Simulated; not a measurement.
The system is TiAu.

```
Au Ti
1.0
     2.98648    0.00000    0.00000
    -1.49324    2.58636    0.00000
     0.00000    0.00000    4.55402
Au Ti
1 1
Direct
  0.33333 0.66667 0.50000
  0.00000 0.00000 0.00000
```

Measurements of this composition are mostly on another form, of space group No. 51.

A run of the program on this cell left the log below. Logs are shortened: lines on timing, memory, paths and dates and some standing lists are left out, and cuts for length are marked.

```text
Warning: RAYON_NUM_THREADS=1 ignored (pool sized by the plan → 1); use --threads N
LAPW: plane waves up to 7.899 Å⁻¹, error target 1.0e-3 eV per atom; small_component_spin mean_spin; Ti in spheres of 1.387 Å, 12 of its electrons in bands, Dirac shells []; Au in spheres of 1.469 Å, 43 of its electrons in bands, Dirac shells [] (how accurate: hamiltonian.pseudopotentials.lapw.basis_error, Limitations)
Engine: dft, aarch64-unknown-linux-gnu
Pseudopotentials: kind: all_electron
Pseudopotential: Au, LAPW, valence charge 43, lapw/all_electron/scalar/gaussian/Au, Koelling and Harmon's equation, gaussian nucleus
Pseudopotential: Ti, LAPW, valence charge 12, lapw/all_electron/scalar/gaussian/Ti, Koelling and Harmon's equation, gaussian nucleus
Functional definition: PBE
  parameter kappa = 0.804
  parameter beta = 0.06672455060314922
  exchange = pbe_x(kappa = kappa, mu = beta*pi^2/3)
  correlation = pbe_c(beta = beta)
Crystal: 2 atoms, lattice volume = 35.176 Å³
Basis set: ecut = 237.75020047165575 eV, 299 PW (Γ), exchange–correlation at level 2
Bands: 33, of which v1, the nominal top of the filled ones, is band 28 counted from 1 (27 counted from 0)
Symmetry: 12 space group operations
Space group: P-6m2 (ITA 187), of the structure as read, at distance tolerance 3.3e-5 Å
k-points: 56 of 600 (time reversal used)
Non-local potential: Au, projectors of the file, none
Non-local potential: Ti, projectors of the file, none
Initial density: superposition of atomic densities (chi_scale 0.1, normalization cell, long waves kept (reshape's long-wave potential 0.00 eV rms))
Initial wavefunctions: plane waves of lowest kinetic energy (no species holds an atomic orbital)
[... 15 lines left out ...]
SCF iter  11: F=—  HF=-540458.529509 eV  |F-HF|=—  |Δ(HF+E_count)|=   5.30e-7  Δρ=1.43e-5  dr2=7.86e-8  ethr=3.74e-9  ⟨swp⟩=2.0  Hψ=5532  notcnv=0
SCF iter  12: F=-540458.529509 eV  HF=-540458.529509 eV  |F-HF|=1.08e-7  |Δ(HF+E_count)|=   1.71e-8  Δρ=7.80e-6  dr2=5.31e-8  ethr=1.43e-10  ⟨swp⟩=2.1  Hψ=5535  notcnv=0
SCF 1 converged in 12 iterations: F = -540458.529509 eV  dr2 = 5.31e-8
SCF converged after 12 iterations
Free energy (F): -540458.529509 eV
Harris-Foulkes:  -540458.529509 eV  (|F-HF|=1.08e-7)
Internal energy: -540458.524845 eV  (E = F + TS)
E sigma→0 (E₀):  -540458.527177 eV
Entropy (-TS):   -0.004664 eV (-2.332 meV/atom)
Fermi energy:    19.177947 eV
--- Per-component energies (eV) ---
  E_band       = -4214.637956
  E_kinetic    = 612978.281162
  E_xc         = -11062.290987
  E_electrostatic = -1142374.515020  (all electrons and nuclei)
  E_smearing   = -0.004664  (= −TS)
  E_closure    = 0.000000  (closes the sum)
  E_atoms      = -540448.284331  (free atoms, spherical and without spin; not in F)
  Σ components = -540458.529509   (vs F -540458.529509, Δ=0.00e0)
  Basis errors (estimates in eV, not in F): energy 2.1e-4 per atom: plane waves 1.6e-4 (8.4e-5 summed), levels above the bands 0.0e0, relativity 3.2e-8, radial functions 4.9e-5, core shells 8.4e-8; eigenvalues (radial functions only) 9.1e-7; not estimated: angular momenta, meshes, grids; target (lapw.basis_error) 1.0e-3; muffin-tin radii Ti 1.387 Å, Au 1.469 Å
--- Forces (eV/Å), atoms counted from 1 ---
  atom   1  Au    -0.00000000     0.00000000     0.00000000
  atom   2  Ti    -0.00000000     0.00000000     0.00000000
  max |Σ_I F_I| component: 2.31e-17 eV/Å
--- Stress (GPa, compression-positive) ---
       -1.226221       0.000000       0.000000
       -0.000000      -1.226221       0.000000
        0.000000       0.000000      -1.271549
  P = ⅓ Tr σ = -1.2413 GPa (-12.413 kbar)
--- Band table (eV; the first three rows and the last of 56) ---
  k-point 0: bands = ["-304.1783", "-304.1728", "-304.1728", "-304.1370", "-304.1370", "-86.8405", "-59.9230", "-59.9193", "-59.9193", "-59.9059", "-59.9059", "-59.8739", "-59.8733", "-38.3173", "-38.1640", "-38.1640", "-37.8685", "-14.2325", "-13.8548", "-13.8548", "10.5582", "13.0837", "14.4504", "14.4504", "15.4108", "15.4108", "18.2279", "19.2598", "19.9697", "19.9697", "21.3359", "21.3359", "25.5951"]
  k-point 1: bands = ["-304.1783", "-304.1728", "-304.1728", "-304.1370", "-304.1370", "-86.8405", "-59.9230", "-59.9193", "-59.9193", "-59.9059", "-59.9059", "-59.8739", "-59.8733", "-38.3221", "-38.1640", "-38.1640", "-37.8634", "-14.2356", "-13.8548", "-13.8548", "10.7431", "13.1844", "14.4347", "14.4347", "15.4041", "15.4041", "17.4000", "19.1959", "20.0226", "20.0226", "21.3445", "21.3445", "26.7685"]
  k-point 2: bands = ["-304.1783", "-304.1728", "-304.1728", "-304.1370", "-304.1370", "-86.8405", "-59.9230", "-59.9193", "-59.9193", "-59.9059", "-59.9059", "-59.8739", "-59.8733", "-38.3314", "-38.1640", "-38.1640", "-37.8534", "-14.2418", "-13.8549", "-13.8549", "11.1641", "13.5504", "14.4067", "14.4067", "15.3855", "15.3855", "15.8111", "19.0858", "20.1534", "20.1534", "21.3359", "21.3359", "29.3352"]
  k-point 55: bands = ["-304.1783", "-304.1728", "-304.1728", "-304.1370", "-304.1370", "-86.8355", "-59.9229", "-59.9195", "-59.9195", "-59.9058", "-59.9058", "-59.8739", "-59.8736", "-38.3033", "-38.2506", "-38.2302", "-37.8035", "-14.1713", "-14.1606", "-14.0864", "13.6421", "14.0739", "14.1548", "14.4226", "14.6130", "18.4651", "18.4929", "19.0485", "19.4626", "21.2511", "22.6551", "24.5302", "24.6167"]
```

Question: What input gives this log?

Answer: Single point with PBE, no spin polarisation. The files as run (others can give the same):

input.yaml
```yaml
crystal:
  lattice:
    - [2.9864759274, 0.0, 0.0]
    - [-1.4932379637, 2.5863640209, 0.0]
    - [0.0, 0.0, 4.554018]
  atoms:
    - { symbol: Au, position: [0.3333333333, 0.6666666667, 0.5] }
    - { symbol: Ti, position: [0.0, 0.0, 0.0] }
kpoints:
  mp_grid: { grid: [10, 10, 6] }
scf:
  occupations: { method: gaussian, width: 0.05 }
hamiltonian:
  xc: pbe
  pseudopotentials: { kind: all_electron, lapw: { basis_error: 0.001 } }
output:
  forces: true
  stress: true
  eigenvalues: true
```

Potentials or basis: all-electron LAPW, scalar-relativistic.
The run is started by
```sh
$ dft run input.yaml --threads 1 --pin off --max-ram 3072MiB --backend cpu --events-out ev --progress --plain --runs-dir out
```

Time and hardware: the PBE single point behind this (2 atoms in its input) took 38 s (wall time) on one thread of Arm Neoverse V2, with a peak memory of 0.34 GiB. The host was shared, and the program was a development build.
